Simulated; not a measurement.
## Symmetry broken, then relaxed in ScAlN2

Level of theory: DFT PBEsol, scalar-relativistic, plane waves, PAW. Cutoff 420 eV, Γ-centred 8×8×8 k-points, Gaussian smearing of 0.05 eV. No spin polarisation. Energies are free energies at this smearing, counted from the undisturbed cell; pressure is positive in compression.

Reference structure (relaxed at this level; it needn't be the usual structure):

```yaml
crystal:
  lattice:
    - [-2.17485, 2.17485, 4.17323]
    - [2.17485, -2.17485, 4.17323]
    - [2.17485, 2.17485, -4.17323]
  atoms:
    - { symbol: Sc, position: [0.75000, 0.25000, 0.50000] }
    - { symbol: Sc, position: [0.00000, 0.00000, 0.00000] }
    - { symbol: Al, position: [0.25000, 0.75000, 0.50000] }
    - { symbol: Al, position: [0.50000, 0.50000, 0.00000] }
    - { symbol: N, position: [0.48851, 0.98851, 0.50000] }
    - { symbol: N, position: [0.26149, 0.26149, 0.00000] }
    - { symbol: N, position: [0.01149, 0.51149, 0.50000] }
    - { symbol: N, position: [0.73851, 0.73851, 0.00000] }
```

The atoms are displaced (Å, in the unstrained cell):

| atom | ux | uy | uz |
| --- | --- | --- | --- |
| Sc1 | -0.028 | 0.037 | 0.116 |
| Sc2 | -0.028 | 0.037 | 0.116 |
| Al3 | 0.084 | -0.111 | -0.348 |
| Al4 | 0.084 | -0.111 | -0.348 |
| N5 | -0.028 | 0.037 | 0.116 |
| N6 | -0.028 | 0.037 | 0.116 |
| N7 | -0.028 | 0.037 | 0.116 |
| N8 | -0.028 | 0.037 | 0.116 |

Cell and atoms are then relaxed.

Problem. Does the relaxation return to the undisturbed structure?

Solution. Yes (up to a choice of domain or origin): same space group and volume, and an energy 0.0 meV/atom from it. The disturbance itself cost 582.8 meV/atom. The final space group reads I4_1/amd (tolerance 0.05 Å) and the volume changes by 0.01 %.

Final structure:

```yaml
crystal:
  lattice:
    - [-2.17491, 2.17502, 4.17292]
    - [2.17501, -2.17504, 4.17298]
    - [2.17488, 2.17501, -4.17293]
  atoms:
    - { symbol: Sc, position: [0.75002, 0.24996, 0.50000] }
    - { symbol: Sc, position: [0.00002, 0.99997, 0.00001] }
    - { symbol: Al, position: [0.25004, 0.74989, 0.49994] }
    - { symbol: Al, position: [0.50012, 0.49995, 0.00007] }
    - { symbol: N, position: [0.48848, 0.98856, 0.50007] }
    - { symbol: N, position: [0.26151, 0.26163, 0.00009] }
    - { symbol: N, position: [0.01141, 0.51154, 0.49990] }
    - { symbol: N, position: [0.73841, 0.73849, 0.99993] }
```

The relaxation, step by step (energy from the first step; small jumps at an unchanged geometry come where the plane waves are selected anew for the new cell):

```csv
step,ΔE (meV/atom),largest force component (eV/Å),pressure (GPa)
1,0.0,13.487,25.36
2,-336.4,7.218,10.64
3,-479.6,2.754,26.64
4,-560.9,1.254,7.14
5,-582.6,0.104,0.16
6,-582.8,0.004,-0.01
7,-582.8,0.004,-0.01
```

Cost: 3 runs of about 20 core-minutes in all, on Intel Xeon Processor @ 2.50GHz (Skylake/Cascade Lake) (shared hosts).